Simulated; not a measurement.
## Debugging a calculation of MnPt

Intended: MnPt, PBE, plane waves and PAW. The input:

```yaml
crystal:
  lattice:
    - [2.83, 0.0, 0.0]
    - [0.0, 2.83, 0.0]
    - [0.0, 0.0, 3.66]
  atoms:
    - { symbol: Mn, position: [0.0, 0.0, 0.0], spin: 4.13 }
    - { symbol: Pt, position: [0.5, 0.5, 0.5], spin: 0.42 }
basis:
  ecutwfc: 110
kpoints:
  mp_grid: { grid: [14, 14, 12] }
hamiltonian:
  xc: pbe
scf:
  occupations: { method: gaussian, width: 0.1 }
  max_iter: 90
output:
  forces: true
  stress: true
  eigenvalues: true
  populations: true
magnetization:
  spin_polarized: true
```

Command:

```bash
dft run input.yaml --threads 1 --pin off --max-ram 2560MiB --backend cpu --events-out ev --progress --plain --runs-dir out
```

From the log (HF is the Harris–Foulkes energy, dr2 the density residual in eV):

```text
k-points: 252 of 2352
Initial density: superposition of atomic densities
Starting moments: Σ|m| = 4.55 μB on 2 of 2 sites
SCF iter   1: HF=-16244.498627 eV  Δρ=7.68e-1 (↑7.68e-1 ↓3.87e-1) dr2=2.43e2  dr2_m=1.88e1  M=0.103 μB ∫|m|=0.189 μB
SCF iter   2: HF=-16149.939625 eV  Δρ=5.57e-1 (↑5.57e-1 ↓2.97e-1) dr2=1.38e2  dr2_m=9.02e0  M=0.224 μB ∫|m|=0.257 μB
SCF iter   3: HF=-16050.720804 eV  Δρ=5.50e-2 (↑5.34e-2 ↓5.50e-2) dr2=2.28e0  dr2_m=1.25e-2  M=0.019 μB ∫|m|=0.031 μB
SCF iter   4: HF=-16055.647194 eV  Δρ=1.62e-2 (↑1.62e-2 ↓1.59e-2) dr2=3.39e-1  dr2_m=2.56e-3  M=0.018 μB ∫|m|=0.022 μB
   ...
SCF iter  13: HF=-16057.674433 eV  Δρ=1.91e-5 (↑6.49e-6 ↓1.91e-5) dr2=8.42e-8  dr2_m=2.11e-8  M=-0.000 μB ∫|m|=0.000 μB
SCF iter  14: HF=-16057.674433 eV  Δρ=5.77e-7 (↑4.27e-7 ↓5.77e-7) dr2=1.21e-10  dr2_m=2.10e-11  M=0.000 μB ∫|m|=0.000 μB
SCF iter  15: F=-16057.674433 eV  HF=-16057.674433 eV  Δρ=2.36e-7 (↑2.01e-7 ↓2.36e-7) dr2=6.78e-11  dr2_m=8.00e-13  M=0.000 μB ∫|m|=0.000 μB
SCF 1 converged in 15 iterations: F = -16057.674433 eV  dr2 = 6.78e-11
the search or the solves at the SCF's close seem to have found levels that the self-consistency loop had missed (the run counts 3). By its estimate they hold under 1e-12 electrons; where the run keeps them, the occupations were computed again with them
WARN: the starting moments were not kept: the SCF closed with an absolute magnetisation of 7.9e-7 μB, where they sum to 4.55 μB in size (2 sites). That is at most 0.1 of that sum. Measured as dr2_m measures the in/out step, that magnetisation stands 1.8e-13 eV from none, at or under the dr2_threshold of 1.0e-7 eV: it is no larger than a step whose dr2_m would equal this threshold. The system may hold no moment …
SCF converged after 15 iterations
Magnetization: 0.0000 μB (16.5000 up, 16.5000 down)
Absolute magnetization: 0.0000 μB (∫|ρ↑−ρ↓|, with the PAW one-centre terms)
Per-site moments (μB) at R_I (Å): [(4.3574e-7, 1.1185), (-2.2101e-8, 1.1185)]
Free energy (F): -16057.674433 eV
E sigma→0 (E₀):  -16057.670513 eV
Entropy (-TS):   -0.007840 eV (-3.920 meV/atom)
Fermi energy:    26.249075 eV
--- Forces (eV/Å), atoms counted from 1 ---
  atom   1  Mn    -0.00000000     0.00000000     0.00000000
  atom   2  Pt     0.00000000    -0.00000000     0.00000000
--- Stress (GPa, compression-positive) ---
      243.807124       0.000000       0.000000
        0.000000     243.807124       0.000000
        0.000000       0.000000     183.915178
  P = ⅓ Tr σ = 223.8431 GPa (2238.431 kbar)
```

Problem. The run converged, but its numbers aren't those of the intended crystal and state. Why?

Solution. The fault is a cutoff far under the potentials' need. The plane waves can't represent the pseudo-wavefunctions. The cure is the recommended cutoff.

The change to the input (which also takes the iteration limit and starting moments of the reference run):

```diff
 crystal:
   atoms:
-    - { symbol: Mn, position: [0.0, 0.0, 0.0], spin: 4.13 }
+    - { symbol: Mn, position: [0.0, 0.0, 0.0], spin: 4.05 }
 basis:
-  ecutwfc: 110
+  ecutwfc: 420
 scf:
-  max_iter: 90
```

Result of the mended run: site moments (μB) Mn +3.75, Pt +0.39, a pressure of 4.70 GPa. The faulty run's energy lay 182 eV per atom higher. The faulty run also carried warnings: seeded moment not kept.

Time of the mended run: 31 s on 1 thread of Arm Neoverse V1, on a shared host, peak memory 0.52 GiB.